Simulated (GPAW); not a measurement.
## SnS in GPAW: convergence with smearing width (eV)

Input of the first run (smearing width (eV) 0.5); the others differ in this setting and in those tied to it:

File run.py:

```python
from ase import Atoms
from ase.dft.bandgap import bandgap
from ase.io import write
from ase.units import GPa
from gpaw import GPAW, PW

atoms = Atoms(['Sn', 'S'],
              cell=[[0.0, 2.9, 2.9],
                    [2.9, 0.0, 2.9],
                    [2.9, 2.9, 0.0]],
              scaled_positions=[[0.5, 0.5, 0.5],
                                [0.0, 0.0, 0.0]],
              pbc=True)

calc = GPAW(mode=PW(600),
            xc='LDA',
            kpts={'size': (8, 8, 8), 'gamma': True},
            occupations={'name': 'methfessel-paxton', 'width': 0.5, 'order': 1},
            nbands=19,
            convergence={'density': 1e-05, 'energy': 1e-05},
            maxiter=100,
            txt='gpaw.txt')
atoms.calc = calc
energy = atoms.get_potential_energy()
forces = atoms.get_forces()
stress = atoms.get_stress()
calc.write('gs.gpw')
write('result.traj', atoms)
print(f'Energy: {energy:.6f} eV')
print('Forces (eV/A):')
print(forces.round(4))
print('Stress (GPa):', (stress / GPa).round(3))
print('Fermi level:', round(calc.get_fermi_level(), 4), 'eV')
print(f'Gap: {bandgap(calc)[0]:.4f} eV, direct: {bandgap(calc, direct=True)[0]:.4f} eV')
```

Potentials or basis: the program's PAW data sets (release 1.2.1) made for this functional, pw.

Launch:

```sh
$ OMP_NUM_THREADS=1 python run.py
```

Measurements of this composition are mostly on another form, of space group No. 62.

Hardware: 1 thread of Intel(R) Xeon(R) 6975P-C (Granite Rapids), with other jobs on the host.

| smearing width (eV) | energy less the tightest run, at zero smearing (meV/atom) | SCF cycles | CPU time (s) | peak memory (GiB) |
| --- | --- | --- | --- | --- |
| 0.5 | -0.09 | 9 | 8.6 | 0.16 |
| 0.3 | 0.14 | 9 | 8.4 | 0.16 |
| 0.2 | 0.20 | 9 | 8.4 | 0.16 |
| 0.15 | 0.15 | 9 | 8.4 | 0.16 |
| 0.1 | 0.10 | 9 | 8.4 | 0.16 |
| 0.05 | 0.00 | 9 | 8.3 | 0.16 |
| 0.025 | 0.00 | 9 | 8.4 | 0.16 |
| 0.01 | 0.00 | 9 | 8.3 | 0.16 |

Against the tightest run, the energy stays within 1 meV/atom from 0.5 on. The tightest run that finished is the yardstick and may itself not be fully converged.

Caveat, for the tightest run too: this smearing can pin the Fermi level at a band edge; spin-orbit coupling is left out, which moves the levels of the heavy elements.
